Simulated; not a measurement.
**LiBr: the effect of functional**

Crystal: LiBr.

```
Br Li
1.0
     0.00000    2.80460    2.80460
     2.80460    0.00000    2.80460
     2.80460    2.80460    0.00000
Br Li
1 1
Cartesian
  2.8046 2.8046 2.8046
  0.0000 0.0000 0.0000
```

The cell isn't the ideal one: volume scaled by 1.06.

Alike in all runs:

| Quantity | Value |
| --- | --- |
| Program | unnamed code |
| Task | single point |
| Potentials or basis | all-electron LAPW, scalar-relativistic |
| Basis error allowed | 0.001 eV/atom |
| k mesh | 8 × 8 × 8 |
| Occupations | fermi-dirac, width 0.05 eV |
| Spin | no spin polarisation |

Task: One run gave: gap on the mesh 4.53 eV; pressure -2.5 GPa. Which functional did it use?
A. LDA
B. r2SCAN
C. PBEsol

Result: C.

```csv
functional,cutoff,gap on the mesh (eV),pressure (GPa)
LDA,135 eV (chosen from the basis error),4.40,-3.8
PBEsol,134 eV (chosen from the basis error),4.53,-2.5
r2SCAN,135 eV (chosen from the basis error),5.55,-1.7
```

Runs at the PBE level aren't shown here.

Wall times with 2 atoms in the input: PBEsol single point, 2.1 s; LDA single point, 2.3 s; r2SCAN single point, 2.9 s. They ran on one thread of Intel Xeon Platinum 8488C (Sapphire Rapids). Each time covers all that its run computed. The hosts were shared, so the times are rough. The program was a development build.
